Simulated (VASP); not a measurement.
Ga2SeS, 4 atoms in the cell. The cell holds a slab with vacuum, 4 atoms: a = 3.559 Å, b = 3.559 Å, c = 35.416 Å, α = 90.00°, β = 90.00°, γ = 120.00°. 

* Program: VASP 6.6.1
* Task: single point
* Functional: PBE
* Dispersion: D3(BJ)
* Potentials or basis: VASP PAW PBE potentials, release 64 (S, Ga_d, Se)
* Cutoff: 520 eV
* k mesh: 9 × 9 × 1
* Occupations: gaussian, width 0.02 eV
* Spin: no spin polarisation
* Dipole correction: yes
* Further INCAR settings: ALGO = Fast; EDIFF = 1e-07; NBANDS = 27

Potentials or basis: VASP PAW PBE potentials, release 64 (S, Ga_d, Se).

The run is started by

```console
$ cat potpaw_PBE.64/S/POTCAR potpaw_PBE.64/Ga_d/POTCAR potpaw_PBE.64/Se/POTCAR > POTCAR
$ mpirun -np 1 vasp_std > vasp.out
```

Hardware: 1 thread of Intel(R) Xeon(R) Platinum 8488C (Sapphire Rapids), on a shared host.

Problem. How long does it take, and how much memory?

Solution. Wall time 3.4 min on 1 thread of Intel(R) Xeon(R) Platinum 8488C (Sapphire Rapids) (shared host), peak memory 0.57 GiB. Counts: scf iterations 26, k points 12.
